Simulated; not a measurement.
# Two self-consistent states of YbMn2Ge2

Aim: solve YbMn2Ge2 (a crystal from a database, its volume scaled a little) from each of its saved states, at one geometry and mesh, and see which is lowest and how they differ.

All numbers below are computed with an electronic-structure code (DFT, PBE, with U_eff = 2.09 eV on Mn d, plane waves, PAW).

**1. The structure**

It takes space group I4/mmm (No. 139, tetragonal). The conventional cell has a = 3.997 Å, b = 3.997 Å, c = 10.815 Å, α = 90.00°, β = 90.00°, γ = 90.00°. Ge (site symmetry 4mm) is surrounded by 1 Ge at 2.46 Å and 4 Mn at 2.48 Å. Mn (site symmetry -4m2) is surrounded by 4 Ge at 2.48 Å and 4 Mn at 2.83 Å. Yb (site symmetry 4/mmm) is surrounded by 8 Ge at 3.08 Å and 8 Mn at 3.36 Å.

Coordinates:

```
Ge Mn Yb
1.0
    -1.99843    1.99843    5.40770
     1.99843   -1.99843    5.40770
     1.99843    1.99843   -5.40770
Ge Mn Yb
2 2 1
Direct
  0.38630 0.38630 0.00000
  0.61370 0.61370 0.00000
  0.75000 0.25000 0.50000
  0.25000 0.75000 0.50000
  0.00000 0.00000 0.00000
```

The states: A, Mn3 up, Mn4 up (collinear spin); B, Mn3 up, Mn4 down (collinear spin). Each run reads its own saved solution as saved_state.

**2. State A: the run**

The input, input.yaml:

```yaml
crystal:
  lattice:
    - [-1.99842936, 1.99842936, 5.40770082]
    - [1.99842936, -1.99842936, 5.40770082]
    - [1.99842936, 1.99842936, -5.40770082]
  atoms:
    - { symbol: Ge, position: [0.3863, 0.3863, 0.0] }
    - { symbol: Ge, position: [0.6137, 0.6137, 0.0] }
    - { symbol: Mn, position: [0.75, 0.25, 0.5], spin: 4.5 }
    - { symbol: Mn, position: [0.25, 0.75, 0.5], spin: 4.5 }
    - { symbol: Yb, position: [0.0, 0.0, 0.0], spin: 1.0 }
  symmetry: { detect: false, time_reversal: true }
kpoints:
  mp_grid: { grid: [6, 6, 6], shift: [0, 0, 0] }
magnetization:
  spin_polarized: true
scf:
  occupations: { method: tetrahedron }
  lower_state_search: "off"
  max_iter: 200
hamiltonian:
  pseudopotentials: { kind: paw }
  xc: pbe
  hubbard:
    projectors: all-electron-ortho-atomic
    sites: [{ species: Mn, l: d, u_eff: 2.09 }]
basis:
  ecutwfc: 420
  fft_grid_basis: typed
output:
  forces: true
  stress: true
  eigenvalues: true
  bader: true
  populations: true
  elf: true
  write_potential: true
  volumetric_format: npy
  dos:
    e_range: [-12, 8]
    de: 0.05
    projected: { site_lists: { Ge: [Ge], Mn: [Mn], Yb: [Yb] } }
  write_density: true
checkpoint:
  read: saved_state
```

Command:

```
$ dft run input.yaml --threads 1 --pin off --max-ram 2560MiB --backend cpu --events-out ev --progress --plain --runs-dir out
```

Output:

```text
Warning: output.forces, output.stress, relax.cell or npt_langevin: where a Kohn–Sham band that disperses or a degenerate level is filled in part under the method tetrahedron, the forces or the stress that this run publishes need not agree with its energy (scf.occupations.method in the input reference, under Limitations); prefer a smearing scheme for the forces or the stress
Warning: checkpoint.read: basis.xc_grid differs: saved 1, current 2 (points along each axis for each point of the dense box; where the key is left out runs that use forces, runs that use the stress, dielectric runs by a finite field, finite-displacement phonons, runs of phonons.displacement_patterns under a GGA or a meta-GGA, phonons by method: dfpt, dielectric runs by the response, runs on support functions, runs on PAW files under a meta-GGA or a hybrid on one, runs at kind: all_electron or under a hybrid on a GGA, runs under a text's formulas of a gradient, and runs on PAW files that evaluate rPW86 or Becke's exchange or LYP's correlation can take a finer level, which can go by the root key accuracy; a number is taken as typed: the saved number, typed, holds this deck to the state's level, where the deck is accepted there); the SCF iterates at this deck's level from the saved density; a trajectory continued from that state goes on on another energy surface; basis.xc_grid: 1, typed and accepted, keeps it on the saved one
Warning: RAYON_NUM_THREADS=1 ignored (pool sized by the plan → 1); use --threads N
Ge: projections on atomic orbitals take those of the free atom [Ar] 3d10 4s2 4p2, of charge +0.00 (hamiltonian.pseudopotentials.projection_atoms); the dataset's partial waves leave at most 1.2e-6 of an orbital's norm unspanned inside its sphere
Mn: projections on atomic orbitals take those of the free atom [Ne] 3s2 3p6 3d5 4s2, of charge +0.00 (hamiltonian.pseudopotentials.projection_atoms); the dataset's partial waves leave at most 9.0e-7 of an orbital's norm unspanned inside its sphere
Yb: projections on atomic orbitals take those of the free atom [Kr 4d10] 4f14 5s2 5p6 5d0 6s2, of charge +0.00 (hamiltonian.pseudopotentials.projection_atoms); the dataset's partial waves leave at most 1.5e-4 of an orbital's norm unspanned inside its sphere
band count auto-derived: 57 (N_el = 82.0; filled up to band 41; 56 by the electrons, moments and atoms)
Engine: dft, aarch64-unknown-linux-gnu
Pseudopotentials: kind: paw
Pseudopotential: Ge, paw, valence charge 14, recommended cutoff 420 eV (normal), Ge.paw
Pseudopotential: Mn, paw, valence charge 15, recommended cutoff 420 eV (normal), Mn.paw
Pseudopotential: Yb, paw, valence charge 24, recommended cutoff 420 eV (normal), Yb.paw
Functional definition: PBE
  parameter kappa = 0.804
  parameter beta = 0.06672455060314922
  exchange = pbe_x(kappa = kappa, mu = beta*pi^2/3)
  correlation = pbe_c(beta = beta)
Crystal: 5 atoms, lattice volume = 86.387 Å³
Basis set: ecut = 420 eV, 1679 PW (Γ), exchange–correlation on 90×90×90 points (8 copies of the dense FFT grid, shifted against one another)
Bands: 57, of which v1, the nominal top of the filled ones, is band 41 counted from 1 (40 counted from 0)
Symmetry: 1 space group operations
k-points: 112 of 216 (time reversal used)
Non-local potential: Ge, projectors of the file, l = 0: 2, l = 1: 2, l = 2: 3, l = 3: 1
Non-local potential: Mn, projectors of the file, l = 0: 3, l = 1: 2, l = 2: 3, l = 3: 1
Non-local potential: Yb, projectors of the file, l = 0: 3, l = 1: 2, l = 2: 2, l = 3: 3
PAW form: soft (Blöchl's): semilocal exchange-correlation on the pseudo side does not see the compensation charge
PAW one-centre angular grid: Ge, 590 points (default); XC on 64 Gauss nodes
PAW one-centre angular grid: Mn, 590 points (default); XC on 64 Gauss nodes
PAW one-centre angular grid: Yb, 590 points (default); XC on 64 Gauss nodes
Initial density: read from a saved state, or passed on in memory by an earlier SCF of this step, an earlier step, the calling program or the single point that the run made first
Starting moments: Σ|m| = 10 μB on 3 of 5 sites; this step starts from the density that it was given
Initial wavefunctions: pseudopotential atomic-orbital guess
Functional: x = pbe(κ = 0.804, μ = 0.2195149727645171), c = pbe(β = 0.06672455060314922)
iter 1 solved again at ethr=9.79e-7 eV; its pass at ethr=3.10e-3 eV (dr2=8.03e-4 eV) is discarded
SCF iter   1: F=—  HF=-30181.641896 eV  |F-HF|=—  |Δ(HF+E_count)|=         —  Δρ=3.03e-3 (↑2.17e-3 ↓3.03e-3)  dr2=7.75e-4  dr2_m=4.54e-3  M=7.483 μB ∫|m|=8.332 μB  β_m=0.30  ethr=9.79e-7  ⟨swp⟩=4.2  Hψ=89938  notcnv=0
preconditioner: auto → Kerker (q_TF=auto, 2.705 Å⁻¹)  [metal: no gap  n_scr=32 (ndim 8)  ℏωp=32.0 eV  f_vac=0.000]
spin=Collinear: Kerker preconditioning applied to the charge; magnetization (m = ρ↑ − ρ↓) channel mixes plain (no charge-response kernel on spin).
SCF iter   2: F=—  HF=-30181.670316 eV  |F-HF|=—  |Δ(HF+E_count)|=   2.84e-2  Δρ=2.19e-3 (↑1.50e-3 ↓2.19e-3)  dr2=6.06e-4  dr2_m=2.24e-3  M=7.479 μB ∫|m|=8.330 μB  β_m=0.30  ethr=9.45e-7  ⟨swp⟩=2.7  Hψ=24828  notcnv=0
SCF iter   3: F=—  HF=-30181.684673 eV  |F-HF|=—  |Δ(HF+E_count)|=   1.44e-2  Δρ=1.67e-3 (↑1.42e-3 ↓1.67e-3)  dr2=2.70e-3  dr2_m=1.11e-3  M=7.484 μB ∫|m|=8.333 μB  β_m=0.30  ethr=7.39e-7  ⟨swp⟩=3.1  Hψ=24646  notcnv=0
SCF iter   4: F=—  HF=-30181.692353 eV  |F-HF|=—  |Δ(HF+E_count)|=   7.68e-3  Δρ=9.64e-4 (↑7.99e-4 ↓9.64e-4)  dr2=1.82e-4  dr2_m=5.58e-4  M=7.478 μB ∫|m|=8.330 μB  β_m=0.30  ethr=7.39e-7  ⟨swp⟩=3.1  Hψ=24282  notcnv=0
SCF iter   5: F=—  HF=-30181.695841 eV  |F-HF|=—  |Δ(HF+E_count)|=   3.49e-3  Δρ=6.50e-4 (↑6.50e-4 ↓5.75e-4)  dr2=3.63e-5  dr2_m=2.89e-4  M=7.479 μB ∫|m|=8.330 μB  β_m=0.30  ethr=2.21e-7  ⟨swp⟩=3.0  Hψ=26855  notcnv=0
SCF iter   6: F=—  HF=-30181.697443 eV  |F-HF|=—  |Δ(HF+E_count)|=   1.60e-3  Δρ=4.68e-4 (↑4.68e-4 ↓4.05e-4)  dr2=2.77e-5  dr2_m=1.46e-4  M=7.480 μB ∫|m|=8.330 μB  β_m=0.30  ethr=4.43e-8  ⟨swp⟩=2.8  Hψ=25568  notcnv=0
Mixer restart at iter 6: flushing history
spin-set hold released at iteration 6 (site moments contracting): the magnetisation degrees of freedom join the quasi-Newton model from the next iteration; the mixer history was flushed
SCF iter   7: F=—  HF=-30181.698294 eV  |F-HF|=—  |Δ(HF+E_count)|=   8.52e-4  Δρ=3.99e-4 (↑3.57e-4 ↓3.99e-4)  dr2=1.64e-4  dr2_m=7.32e-5  M=7.479 μB ∫|m|=8.329 μB  β_m=0.38  ethr=3.37e-8  ⟨swp⟩=3.1  Hψ=25043  notcnv=0
SCF iter   8: F=—  HF=-30181.698944 eV  |F-HF|=—  |Δ(HF+E_count)|=   6.50e-4  Δρ=9.63e-4 (↑9.63e-4 ↓8.54e-4)  dr2=2.84e-3  dr2_m=3.99e-5  M=7.485 μB ∫|m|=8.333 μB  β_m=0.05  ethr=3.37e-8  ⟨swp⟩=4.0  Hψ=32284  notcnv=0  recentre
SCF iter   9: F=—  HF=-30181.698582 eV  |F-HF|=—  |Δ(HF+E_count)|=   3.62e-4  Δρ=2.59e-4 (↑2.59e-4 ↓2.37e-4)  dr2=3.57e-6  dr2_m=4.81e-5  M=7.480 μB ∫|m|=8.330 μB  β_m=0.27  ethr=3.37e-8  ⟨swp⟩=3.9  Hψ=30891  notcnv=0
SCF iter  10: F=—  HF=-30181.699116 eV  |F-HF|=—  |Δ(HF+E_count)|=   5.34e-4  Δρ=6.93e-5 (↑6.93e-5 ↓6.06e-5)  dr2=2.91e-6  dr2_m=3.12e-6  M=7.481 μB ∫|m|=8.330 μB  β_m=0.68  ethr=4.35e-9  ⟨swp⟩=3.9  Hψ=36594  notcnv=0  defer=1
SCF iter  11: F=—  HF=-30181.699144 eV  |F-HF|=—  |Δ(HF+E_count)|=   2.87e-5  Δρ=1.82e-5 (↑6.38e-6 ↓1.82e-5)  dr2=1.89e-7  dr2_m=1.04e-7  M=7.482 μB ∫|m|=8.330 μB  β_m=0.84  ethr=3.55e-9  ⟨swp⟩=3.3  Hψ=27036  notcnv=0  defer=1
SCF iter  12: F=—  HF=-30181.699144 eV  |F-HF|=—  |Δ(HF+E_count)|=   1.58e-7  Δρ=6.51e-5 (↑5.85e-5 ↓6.51e-5)  dr2=1.38e-5  dr2_m=6.50e-8  M=7.482 μB ∫|m|=8.330 μB  β_m=0.84  ethr=1.22e-10  ⟨swp⟩=10.1  Hψ=91770  notcnv=0
SCF iter  13: F=—  HF=-30181.699144 eV  |F-HF|=—  |Δ(HF+E_count)|=   1.55e-8  Δρ=8.52e-6 (↑8.52e-6 ↓6.62e-6)  dr2=2.16e-7  dr2_m=2.81e-9  M=7.482 μB ∫|m|=8.330 μB  β_m=0.66  ethr=2.30e-10  ⟨swp⟩=3.3  Hψ=28758  notcnv=0
SCF iter  14: F=-30181.699143 eV  HF=-30181.699143 eV  |F-HF|=1.75e-8  |Δ(HF+E_count)|=   8.89e-7  Δρ=3.79e-6 (↑3.79e-6 ↓3.24e-6)  dr2=3.11e-8  dr2_m=2.49e-10  M=7.482 μB ∫|m|=8.330 μB  ethr=1.22e-10  ⟨swp⟩=7.8  Hψ=92078  notcnv=0
SCF 1 converged in 14 iterations: F = -30181.699143 eV  dr2 = 3.11e-8
this state was not tested for a lower state beside it, because cold or Methfessel-Paxton smearing, or corrected tetrahedra, fill the levels in a way that the test cannot read (fill_not_monotonic; see scf.lower_state_search)
SCF converged after 14 iterations
Magnetization: 7.4818 μB (44.7409 up, 37.2591 down)
Absolute magnetization: 8.3681 μB (∫|ρ↑−ρ↓|, with the PAW one-centre terms)
Spin contamination: 0.5775 ħ² per cell (⟨S²⟩ above its minimum at these occupations)
Per-site moments (μB) at R_I (Å): [(-0.08880934503733212, 1.0145117123361003), (-0.08880934450789231, 1.0145117123361003), (3.6565602288986305, 1.024363536183236), (3.6565612914846364, 1.024363536183236), (-0.031101695517632814, 1.2713855864516845)]
Free energy (F): -30181.699143 eV
Harris-Foulkes:  -30181.699143 eV  (|F-HF|=1.75e-8)
Internal energy: -30181.697623 eV  (E = F + TS)
E sigma→0 (E₀):  -30181.699143 eV
Entropy (-TS):   -0.001521 eV (-0.304 meV/atom)
Fermi energy:    14.518076 eV
--- Per-component energies (eV) ---
  E_band       = -536.038196
  E_kinetic    = 1193.419513
  E_local      = -13504.803567  (includes V_loc(G=0)·N_el)
  E_nonlocal   = 1873.442973
  E_hartree    = 5823.979308
  E_xc         = -546.003219
  E_vxc        = -629.245770  (∫ρ·V_xc dr)
  E_hubbard    = 1.867726  (on-site DFT+U / exact-exchange correction)
  E_vhub       = -7.987811  (the Hubbard potential's part of the band-sum identity)
  E_paw        = -13996.002258  (= ΣΔE_a)
  E_vpaw       = -1108.815744  (= ΣTr[D̂ρ^β])
  E_aug_tail   = 0.000580  (compensation charges beyond the density's cutoff)
  E_ewald      = -11027.598681
  E_smearing   = -0.001521  (= −TS)
  E_closure    = 0.000000  (closes the sum)
  Σ components = -30181.699143   (vs F -30181.699143, Δ=0.00e0)
--- Forces (eV/Å), atoms counted from 1 ---
  atom   1  Ge    -0.00000038    -0.00000031     0.58457044
  atom   2  Ge     0.00000034     0.00000031    -0.58457043
  atom   3  Mn    -0.00000097     0.00000122     0.00000008
  atom   4  Mn     0.00000094    -0.00000123    -0.00000002
  atom   5  Yb     0.00000002    -0.00000000    -0.00000003
  max |Σ_I F_I| component: 5.66e-8 eV/Å
--- Stress (GPa, compression-positive) ---
       11.021287      -0.000007       0.000007
       -0.000007      11.021288       0.000007
        0.000007       0.000007       9.190921
  P = ⅓ Tr σ = 10.4112 GPa (104.112 kbar)
--- Band table (eV; the first three rows and the last of 224) ---
  k-point 0 ↑: bands = ["-66.8193", "-66.8001", "-36.7605", "-35.6421", "-35.6421", "-35.5466", "-35.5466", "-35.5262", "-35.5053", "-9.7304", "-9.6637", "-9.6637", "-9.5567", "-9.5567", "-9.5543", "-9.5453", "-9.5400", "-9.5245", "-9.5169", "-9.0455", "-9.0455", "-9.0400", "3.1332", "6.4513", "8.1675", "9.5424", "9.8280", "9.8280", "10.1742", "11.1275", "11.2626", "11.2627", "11.3677", "11.7465", "12.2313", "13.6558", "13.6558", "14.0528", "14.0528", "14.1038", "14.1424", "14.1475", "14.1496", "14.1496", "14.8584", "16.0838", "16.0838", "17.4434", "18.8257", "19.3334", "19.3716", "19.9361", "20.8715", "20.8715", "21.8022", "24.1003", "24.4247"]
  k-point 1 ↑: bands = ["-66.8169", "-66.8023", "-36.7595", "-35.6450", "-35.6164", "-35.5738", "-35.5444", "-35.5235", "-35.5078", "-9.7300", "-9.6675", "-9.6531", "-9.5592", "-9.5578", "-9.5573", "-9.5537", "-9.5429", "-9.5289", "-9.5072", "-9.0656", "-9.0621", "-9.0388", "3.5730", "6.4708", "8.5944", "9.3709", "9.8309", "10.0429", "10.1711", "10.8110", "11.1179", "11.2888", "11.4949", "11.5009", "11.5337", "13.3004", "13.5100", "13.7236", "13.9038", "14.1131", "14.1387", "14.1437", "14.1741", "14.1835", "14.1912", "14.5360", "17.8245", "18.1367", "18.7812", "19.7331", "20.5735", "20.6926", "21.2126", "21.5127", "21.6264", "22.1189", "23.2598"]
  k-point 2 ↑: bands = ["-66.8123", "-66.8074", "-36.7577", "-35.6509", "-35.6274", "-35.5641", "-35.5399", "-35.5181", "-35.5129", "-9.7283", "-9.6758", "-9.6629", "-9.5601", "-9.5599", "-9.5575", "-9.5499", "-9.5458", "-9.5380", "-9.4963", "-9.1022", "-9.0974", "-9.0195", "4.3942", "6.5876", "8.7143", "9.5699", "9.6555", "10.3606", "10.4780", "10.5565", "10.6046", "10.8055", "11.2309", "11.5077", "11.6766", "12.6005", "12.7608", "13.3588", "13.6953", "14.1100", "14.1133", "14.1404", "14.1512", "14.1669", "14.1930", "14.2048", "17.6616", "17.7214", "18.4055", "19.8707", "19.9735", "20.2836", "20.5579", "23.0121", "23.0149", "24.1208", "24.6077"]
  k-point 111 ↓: bands = ["-62.7560", "-62.7342", "-36.7715", "-31.6397", "-31.6397", "-31.5910", "-31.5654", "-31.5316", "-31.5316", "-9.7497", "-9.6797", "-9.6797", "-9.5791", "-9.5719", "-9.5719", "-9.5649", "-9.5625", "-9.5543", "-9.5346", "-9.0864", "-9.0537", "-9.0537", "4.0149", "4.9639", "11.0119", "12.8340", "12.8340", "12.9393", "12.9393", "13.4689", "14.0731", "14.0769", "14.1029", "14.1029", "14.1167", "14.1837", "14.3204", "14.3204", "14.3980", "14.6556", "16.5290", "16.5291", "17.0269", "17.9249", "18.0582", "18.0946", "18.7536", "18.7578", "18.8228", "18.8228", "20.3257", "20.7643", "20.7644", "20.9296", "21.2753", "21.2753", "21.5288"]
Occupation matrices written to <dir>
--- Löwdin populations: 5 sites ---
  site symbol       q [e]    m [muB]
     0     Ge     14.5406    -0.1909
     1     Ge     14.5406    -0.1909
     2     Mn     14.1403     3.9650
     3     Mn     14.1403     3.9650
     4     Yb     24.3085    -0.0710
  spilling = 0.004021 (of n_electrons = 82.000000)
--- Bader charges: 5 sites ---
  site symbol  charge [e]  shift [e]    m [muB]
     0     Ge     -1.0649     0.0013    -0.1021
     1     Ge     -1.0650     0.0013    -0.1021
     2     Mn      0.3943     0.0013     3.8661
     3     Mn      0.3943     0.0013     3.8661
     4     Yb      1.3413     0.0000    -0.0462
  estimated error of the sums over rays = 5.5e-4 e
```

It took 4.6 min on 1 thread of Arm Neoverse V2, shared host; peak memory 1.2 GiB.

**3. State A: levels and charges**

Counts of states in windows (eV from the Fermi level; tetrahedra), total and projected:

| from | to | total | up | down | Ge s | Ge p | Mn d | Yb d | Yb f |
| --- | --- | --- | --- | --- | --- | --- | --- | --- | --- |
| -8.0 | -7.0 | 0.46 | 0.06 | 0.39 | 0.28 | 0.06 | 0.04 | 0.05 | 0.00 |
| -7.0 | -6.0 | 0.02 | 0.02 | 0.00 | 0.00 | 0.01 | 0.01 | 0.00 | 0.00 |
| -6.0 | -5.0 | 1.72 | 1.64 | 0.07 | 0.02 | 0.56 | 0.83 | 0.09 | 0.00 |
| -5.0 | -4.0 | 4.66 | 3.73 | 0.93 | 0.07 | 1.02 | 3.08 | 0.19 | 0.01 |
| -4.0 | -3.0 | 5.64 | 4.57 | 1.06 | 0.06 | 1.12 | 4.00 | 0.19 | 0.02 |
| -3.0 | -2.0 | 3.16 | 1.50 | 1.66 | 0.08 | 1.34 | 1.25 | 0.26 | 0.04 |
| -2.0 | -1.0 | 2.65 | 1.23 | 1.42 | 0.05 | 1.12 | 0.78 | 0.35 | 0.16 |
| -1.0 | 0.0 | 16.09 | 8.02 | 8.07 | 0.06 | 0.81 | 1.08 | 0.52 | 13.37 |
| 0.0 | 1.0 | 3.06 | 0.81 | 2.25 | 0.04 | 0.35 | 1.72 | 0.43 | 0.31 |
| 1.0 | 2.0 | 4.18 | 0.74 | 3.45 | 0.10 | 0.32 | 2.99 | 0.47 | 0.04 |
| 2.0 | 3.0 | 2.52 | 0.75 | 1.77 | 0.11 | 0.34 | 1.32 | 0.51 | 0.01 |
| 3.0 | 4.0 | 3.45 | 1.29 | 2.16 | 0.27 | 0.46 | 1.28 | 0.84 | 0.01 |
| 4.0 | 5.0 | 3.46 | 1.71 | 1.75 | 0.30 | 0.46 | 0.45 | 1.40 | 0.00 |

By element, from the tables in the log (a charge is positive for electrons lost): Löwdin charges also hold the electrons that the projection spills.

```
element  atoms  Bader charge (e)  Bader volume (Å³)  Löwdin charge (e)  Bader moment, size (μB)
     Ge      2             -1.06               21.3              -0.54                     0.10
     Mn      2             +0.39               13.8              +0.86                     3.87
     Yb      1             +1.34               16.2              -0.31                     0.05
```

The Löwdin projection spills 0.4 % of the electrons and depends on the orbitals chosen; where it disagrees with Bader's partition, neither is an observable.

Occupation eigenvalues of the Hubbard shells:

```
atom  shell  spin               eigenvalues
 Mn3      d    up  0.94 0.94 0.96 0.96 0.97
 Mn3      d  down  0.09 0.10 0.19 0.23 0.23
 Mn4      d    up  0.94 0.94 0.96 0.96 0.97
 Mn4      d  down  0.09 0.10 0.19 0.23 0.23
```

The main site moments: Mn3 up, Mn4 up.

(Part 1 of 2 ends here.)
